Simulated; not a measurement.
**How the vibrations of ScPt3 change with volume**

These are results of DFT LDA, scalar-relativistic, plane waves, PAW, not measurements. Settings: 420 eV plane-wave cutoff, Γ-centred 10×10×10 mesh, Fermi-Dirac smearing of 0.15 eV. No spin polarisation. Phonons by linear response, acoustic sum rule imposed.

Equilibrium structure at this level:
```yaml
crystal:
  lattice:
    - [3.92408, 0.00000, 0.00000]
    - [0.00000, 3.92408, 0.00000]
    - [0.00000, 0.00000, 3.92408]
  atoms:
    - { symbol: Sc, position: [0.00000, 0.00000, 0.00000] }
    - { symbol: Pt, position: [0.00000, 0.50000, 0.50000] }
    - { symbol: Pt, position: [0.50000, 0.00000, 0.50000] }
    - { symbol: Pt, position: [0.50000, 0.50000, 0.00000] }
```

In a metal, frequencies depend on the k mesh and the smearing, soft modes most. Spin–orbit coupling is left out, which can shift energies with elements as heavy as these.

Cells at 0.98 and 1.02 times the equilibrium volume were relaxed in shape and atoms as far as symmetry leaves them free; γ = −d ln ν / d ln V, modes matched by rank.

**Question.** Give the optical frequencies at Γ (cm⁻¹) at the three volumes and the mode Grüneisen parameters.

**Answer.**
```
0.98 V    V  1.02 V     γ  degeneracy
   134  128     122  2.35           3
   175  166     158  2.49           3
   249  238     226  2.49           3
```

**Question.** What pressures hold the two strained cells, and what bulk modulus follows?

**Answer.** 5.16 GPa at 0.98 V and -4.58 GPa at 1.02 V, so B = −dP/d ln V ≈ 244 GPa.

Wall time of the runs, where recorded: LDA single point (2 runs, 4 atoms), 6.1 to 8 s each; LDA cell relaxation (4 atoms), 32 s; LDA phonon run (3 runs), 3.7 to 4 min each. They ran on one thread of Arm Neoverse V1. Launch command: `dft run input.yaml --threads 1 --pin off --max-ram 3072MiB --backend cpu --events-out ev --progress --plain --runs-dir out`. This isn't a like-for-like benchmark. The hosts were shared with other jobs. The program was a development build.
